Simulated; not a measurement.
BW2:

```
CELL_PARAMETERS angstrom
-2.78400 2.78400 2.37200
2.78400 -2.78400 2.37200
2.78400 2.78400 -2.37200
ATOMIC_POSITIONS crystal
W 0.83080 0.66920 0.50000
W 0.33080 0.83080 0.16160
W 0.16920 0.33080 0.50000
W 0.66920 0.16920 0.83840
B 0.75000 0.75000 0.00000
B 0.25000 0.25000 0.00000
```

```yaml
Program: an electronic-structure code
Task: relaxation of cell and atoms
Functional: RPBE
Potentials_or_basis: built-in PAW
Cutoff: "420 eV (not typed: the program's choice for these potentials)"
k_mesh: 7 × 7 × 7
Occupations: fermi-dirac, width 0.05 eV
Spin: no spin polarisation
```

At the start: volume 12.26 Å³/atom.

**Question.** Where does the relaxation end?

**Answer.** It ends after 5 steps and the volume is 12.58 Å³/atom (+2.6 %); space group I4/mcm (No. 140, to 0.05 Å).

Step by step:
```csv
step,energy change (eV),largest force (eV/Å),volume (Å³)
1,0.0000,0.0925,73.54
2,-0.0519,0.0463,75.61
3,-0.0524,0.0120,75.48
4,-0.0524,0.0007,75.48
5,-0.0541,0.0007,75.48
```

Final structure:
```
CELL_PARAMETERS angstrom
-2.80311 2.80311 2.40143
2.80311 -2.80311 2.40143
2.80311 2.80311 -2.40143
ATOMIC_POSITIONS crystal
W 0.83006 0.66994 0.50000
W 0.33006 0.83006 0.16013
W 0.16994 0.33006 0.50000
W 0.66994 0.16994 0.83987
B 0.75000 0.75000 0.00000
B 0.25000 0.25000 0.00000
```

Caveat: the plane-wave basis is chosen anew once the cell has moved, so the energies of steps on either side of that aren't comparable; the PAW data sets come from PBE, with cores solved anew for the run's functional, which leaves a small shift of forces and pressure.

The RPBE cell relaxation behind this (6 atoms in its input) took 17 s on 2 threads of AMD EPYC 7R43 (Zen 3), with a peak memory of 0.44 GiB. Command: `dft run input.yaml --threads 2 --pin off --max-ram 5632MiB --backend cpu --events-out ev --progress --plain --runs-dir out`. The host was shared, and the program was a development build.
